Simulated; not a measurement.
One structure, 4 elements: Li2S, Na2S, K2S, Rb2S

Plane-wave DFT with scalar-relativistic PAW potentials, cutoff 420 eV, Γ-centred meshes chosen by cell and gap, Gaussian smearing with energies taken to zero width. Every cell was relaxed (cell and atoms) in a run of its own, within the symmetry of its start. Functional: PBEsol.

All members share space group Fm-3m and the same sites; only the element on one set of sites changes (Li, Na, K, Rb). Members needn't be the stable form of their composition. Energies over the elements, where given, are against the elements' standard states in the same functional (H₂, N₂, O₂ and halogens uncorrected, Hg as a solid). The first member:

Space group Fm-3m (No. 225). a = 5.655 Å, b = 5.655 Å, c = 5.655 Å, α = 90.00°, β = 90.00°, γ = 90.00°
| atom | site | symmetry | x | y | z |
| --- | --- | --- | --- | --- | --- |
| Li | 8c | -43m | 0.2500 | 0.2500 | 0.7500 |
| S | 4a | m-3m | 0.0000 | 0.0000 | 0.0000 |

| compound | V (Å³/atom) | a (Å) | gap on mesh (eV) | energy over elements (eV/atom) |
| --- | --- | --- | --- | --- |
| Li2S | 15.07 | 5.655 | 3.20 | -1.358 |
| K2S | 32.90 | 7.336 | 2.35 | -1.080 |
| Rb2S | 37.65 | 7.673 | 2.00 | -1.032 |

Q: Predict the member with Na.

A: V (Å³/atom) 22.90, a (Å) 6.501, gap on mesh (eV) 2.43, energy over elements (eV/atom) -1.072. Interpolating linearly in period between Li and K would give 23.98 Å³/atom (4.7 % too large) and a gap of 2.78 eV, with -1.219 eV/atom over the elements. Over the whole series the volume grows at each step down the group; the gap narrows; binding against the elements is strongest for Li.

Run times: 9 timed runs behind this needed 1.2 to 7.2 s of wall time each (median 4 s), on 1 to 8 threads of Arm Neoverse V2 or Intel Xeon Platinum 8259CL (Skylake/Cascade Lake), where recorded. Launch command of the longest: `dft run input.yaml --threads 4 --pin off --max-ram 11264MiB --backend cpu --events-out ev --progress --plain --runs-dir out`. Some hosts were shared, and the program was a development build.
